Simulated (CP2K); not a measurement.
GaAs:

```
CELL_PARAMETERS angstrom
2.67506 0.00000 0.00000
0.00000 5.26948 0.00000
0.00000 0.00000 2.82210
ATOMIC_POSITIONS crystal
As 0.00000 0.00000 0.00061
Ga 0.00000 0.50000 0.64939
```

Measurements of this composition are mostly on another form, of space group No. 216.

Base run:

| Item | Value |
| --- | --- |
| Program | CP2K 2026.2 |
| Functional | BEEF-vdW |
| Potentials or basis | POTENTIAL_UZH As GTH-PBE-q5, Ga GTH-PBE-q13; TZVP-MOLOPT-PBE-GTH basis |
| Density cutoff | 9184 eV |
| k mesh | 10 × 5 × 9 |
| Occupations | fermi-dirac, width 0.05 eV |
| Spin | no spin polarisation |

Its results: band gap on the k mesh none (metal or under the smearing width); pressure 2.0 GPa.

**Question.** The run is repeated on the same cell with these changes: functional from BEEF-vdW to PBE. What comes out?

**Answer.** Band gap on the k mesh none (metal or under the smearing width); pressure 0.4 GPa.

Caveats: the basis of atomic orbitals isn't converged, which shifts pressures, moduli and gaps; the potentials were made for another functional, which shifts forces and pressure (some runs).

Wall time of the runs with 2 atoms in the input: PBE band structure, 30 s; BEEF-vdW band structure, 33 s. They ran on one thread of Arm Neoverse V2. Launch command: `OMP_NUM_THREADS=1 cp2k.psmp -i gaas_bands.inp -o gaas_bands.out`. Each time covers all that its run computed. The hosts were shared with other jobs, which can slow a run.
